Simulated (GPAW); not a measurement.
## Ti2O in GPAW: convergence with bands over the usual count

The system is Ti2O.

```
CELL_PARAMETERS angstrom
2.91940 0.00000 0.00000
-1.45970 2.52827 0.00000
0.00000 0.00000 4.71300
ATOMIC_POSITIONS crystal
Ti 0.33333 0.66667 0.72126
Ti 0.66667 0.33333 0.27874
O 0.00000 0.00000 0.00000
```

```yaml
Program: GPAW 26.7.0
Task: convergence study
Functional: PBE
Potentials_or_basis: GPAW PAW data sets (gpaw-data 1.2.1)
Cutoff: 800 eV
Basis: pw
k_mesh: 6 × 6 × 4
Occupations: fermi-dirac, width 0.05 eV
Spin: no spin polarisation
```

These are the settings of the first run; the series varies bands over the usual count, with any setting tied to it.

Hardware: 1 thread of AMD EPYC 9R45 96-Core Processor (Zen 5) (shared host).

```csv
bands over the usual count,"energy less the tightest run, at zero smearing (meV/atom)",SCF cycles,CPU time (s),peak memory (GiB)
0.72,0.00,11,6.5,0.18
0.8,0.00,10,6.5,0.18
0.9,0.00,10,7,0.18
1,0.00,10,7.7,0.19
1.3,0.00,11,10,0.19
1.7,0.00,11,12,0.2
2.5,0.00,11,18,0.22
```

Against the tightest run, the energy stays within 1 meV/atom from 0.72 on. The tightest run that finished is the yardstick and may itself not be fully converged.

Caveat, for the tightest run too: the k mesh is coarse (spacing up to 0.41 Å⁻¹), so the values aren't converged.
